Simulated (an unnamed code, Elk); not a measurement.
Density of states of Ac

```xyz
1
Lattice="0.0000 2.6555 2.6555 2.6555 0.0000 2.6555 2.6555 2.6555 0.0000" Properties=species:S:1:pos:R:3 pbc="T T T"
Ac    0.0000    0.0000    0.0000
```

The geometry is COD entry 9008458, unchecked; take it as a test cell.

Spin–orbit coupling is left out, though it moves levels of the heavy atoms by tenths of an eV or more.

Method: DFT, PBE, all-electron APW+lo, Dirac cores, scalar-relativistic bands in Elk 11.2.3 with local patches.

Numerical set-up: a Γ-centred 11×11×11 k mesh, Fermi–Dirac smearing of 0.0544 eV, R·Kmax = 8 on the mean sphere radius, lmax = 10, no spin polarisation; local orbitals for empty d or f shells were added to the species files; the unnamed code's LAPW agrees with Elk's plain run of this crystal in finding no gap (where the two part, Elk's levels and gaps are left out).

States per eV and cell, averaged over 0.4 eV, from -4.4 to 3.9 eV, with energies (bin centres) from the Fermi level; empty bins are left out. The partial columns, the largest 3 alone, are parts inside the muffin-tin spheres by angular momentum, or the part between the spheres (interstitial), summed over atoms of an element.

```tsv
E (eV)	total	interstitial	Ac d	Ac f
-4.3	0.01	0.00	0.00	0.00
-3.9	0.03	0.02	0.00	0.00
-3.5	0.06	0.04	0.00	0.00
-3.1	0.10	0.07	0.00	0.00
-2.7	0.16	0.11	0.01	0.00
-2.3	0.49	0.30	0.09	0.00
-2.0	1.08	0.66	0.25	0.01
-1.6	1.53	0.90	0.42	0.02
-1.2	1.54	0.88	0.50	0.03
-0.8	0.99	0.54	0.35	0.03
-0.4	0.87	0.46	0.33	0.03
0.0	1.70	0.90	0.60	0.09
0.4	1.29	0.67	0.45	0.09
0.7	1.20	0.61	0.40	0.10
1.1	1.58	0.78	0.52	0.14
1.5	1.57	0.74	0.57	0.13
1.9	1.47	0.67	0.59	0.12
2.3	1.71	0.76	0.62	0.21
2.7	1.82	0.76	0.62	0.33
3.1	1.64	0.63	0.48	0.45
3.4	1.83	0.63	0.38	0.74
3.8	2.99	0.91	0.43	1.54
```

Question: Which of the resolved shells contributes most within 0.3 eV of the Fermi level?

Answer: Ac d, with 35 % of all states there; Ac f follows with 6 %.

Wall time: unnamed code, 7.9 s on one thread (processor not recorded). Time covers all that its run computed. Some hosts were shared with other jobs. The unnamed code was a development build.
